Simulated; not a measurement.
# FeNi: equation of state

An exercise on one series of results from a longer session: the logs are not shown, and one member is left open.

Computed with an electronic-structure code (DFT PBE, scalar-relativistic, unless a step's input says otherwise).

## Starting point

Symmetry: P4/mmm, No. 123, tetragonal system. Conventional cell: a = 2.533 Å, b = 2.533 Å, c = 3.582 Å, α = 90.00°, β = 90.00°, γ = 90.00°. Around Fe (site symmetry 4/mmm) lie 8 Ni at 2.53 Å and 4 Fe at 2.53 Å. Around Ni (site symmetry 4/mmm) lie 8 Fe at 2.53 Å and 4 Ni at 2.53 Å.

Structure file:

```
CELL_PARAMETERS angstrom
2.53300 0.00000 0.00000
0.00000 2.53300 0.00000
0.00000 0.00000 3.58200
ATOMIC_POSITIONS crystal
Fe 0.00000 0.00000 0.00000
Ni 0.50000 0.50000 0.50000
```

Structure: COD 9010017, as refined from experiment and not relaxed.

Atoms are numbered in the order of the input: Fe1, Ni2.

Set-up of the first run:

input.yaml reads:

```yaml
crystal:
  lattice:
    - [2.4900595011, 0.0, 0.0]
    - [0.0, 2.4900595011, 0.0]
    - [0.0, 0.0, 3.5212764047]
  atoms:
    - { symbol: Fe, position: [0.0, 0.0, 0.0], spin: 3.0 }
    - { symbol: Ni, position: [0.5, 0.5, 0.5], spin: 1.5 }
magnetization:
  spin_polarized: true
kpoints:
  mp_grid: { grid: [16, 16, 11] }
scf:
  occupations: { method: fermi_dirac, width: 0.05 }
hamiltonian:
  xc: pbe
  pseudopotentials: { kind: all_electron, lapw: { basis_error: 0.0005 } }
output:
  forces: true
  stress: true
  eigenvalues: true
```

Steps of the session up to this table: Volume × 0.95, LAPW; Volume × 0.95, PAW; Volume × 0.95, crystal datasets; Volume × 0.975, LAPW; Volume × 0.975, PAW; Volume × 1.025, LAPW; Volume × 1.025, PAW; Volume × 1.05, LAPW; Volume × 1.05, PAW; Volume × 1.05, crystal datasets.

One table of the session follows, with a row left open; its other results are not shown here.

It belongs to the step «The equation of state». 

```
          method  volume (Å³/atom)  moment Fe1 (μB)  moment Ni2 (μB)
            LAPW            10.917             2.62             0.65
            LAPW            11.204             2.67             0.65
            LAPW            11.491             2.71             0.66
            LAPW            11.778                ?                ?
            LAPW            12.066             2.78             0.66
             PAW            10.917             2.60             0.68
             PAW            11.204             2.65             0.69
             PAW            11.491             2.69             0.69
             PAW            11.778             2.73             0.69
             PAW            12.066             2.76             0.70
crystal datasets            10.917             2.60             0.68
crystal datasets            11.491             2.69             0.69
crystal datasets            12.066             2.77             0.70
```

Q: Estimate the row for LAPW, 11.778 from the others.

The run gave: moment Fe1 (μB): 2.75; moment Ni2 (μB): 0.66. In the column «moment Fe1 (μB)» it lies between PAW, 11.778 (2.73) and PAW, 12.066 (2.76).

To keep in mind: Other magnetic orders may lie lower; this is the state that the run reached. Warnings in the runs' records: crystal datasets made.

Timing: 13 timed runs behind this (inputs of 2 atoms) took 27 s to 3.9 min of wall time each (median 1.8 min), on one thread (processor not recorded). The program was a development build.
